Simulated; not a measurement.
## Cs: levels along high-symmetry lines

```xyz
2
Lattice="5.5663 0.0000 0.0000 -2.7832 4.8206 0.0000 0.0000 0.0000 9.2585" Properties=species:S:1:pos:R:3 pbc="T T T"
Cs    0.0000    3.2137    2.3146
Cs    2.7832    1.6069    6.9439
```

Atom numbers follow the list: Cs1, Cs2.

The cell is the one relaxed in the Materials Project (mp-11832), not relaxed further here; entries there can be hypothetical.

No spin–orbit coupling, which matters for the heavy atoms here.

The calculation used an electronic-structure code, DFT, r2SCAN, all-electron LAPW, scalar-relativistic.

Sampling and basis: a Γ-centred 7×7×4 k mesh, Fermi–Dirac smearing of 0.05 eV, basis error target 0.5 meV/atom, no spin polarisation.

Points in fractions of the reciprocal vectors of this cell: Γ (0, 0, 0), M (0.5, 0, 0), K (0.333, 0.333, 0), A (0, 0, 0.5), L (0.5, 0, 0.5), H (0.333, 0.333, 0.5). The path joins them by straight lines in the order Γ–M–K–Γ–A–L–H–A–L; legs that retrace an earlier one aren't tabulated. Energies are in eV from the Fermi level.

Problem. Is there a gap?

Solution. none: bands cross the Fermi level, a metal.

Problem. List the levels between -5 and 0.5 eV at the symmetry points.

Solution. 
Γ: -1.71, 0.04
M: 0.05, 0.28
K: none in this range
A: -1.12 (×2)
L: 0.25 (×2)
H: none in this range

Cost: the run behind this (2 atoms in its input) needed 6.2 s of wall time on one thread of Arm Neoverse V2, with a peak memory of 0.33 GiB. Command: `dft run input.yaml --threads 1 --pin off --max-ram 2048MiB --backend cpu --events-out ev --progress --plain --runs-dir out`. The host was shared, so the time is rough. The program was a development build.
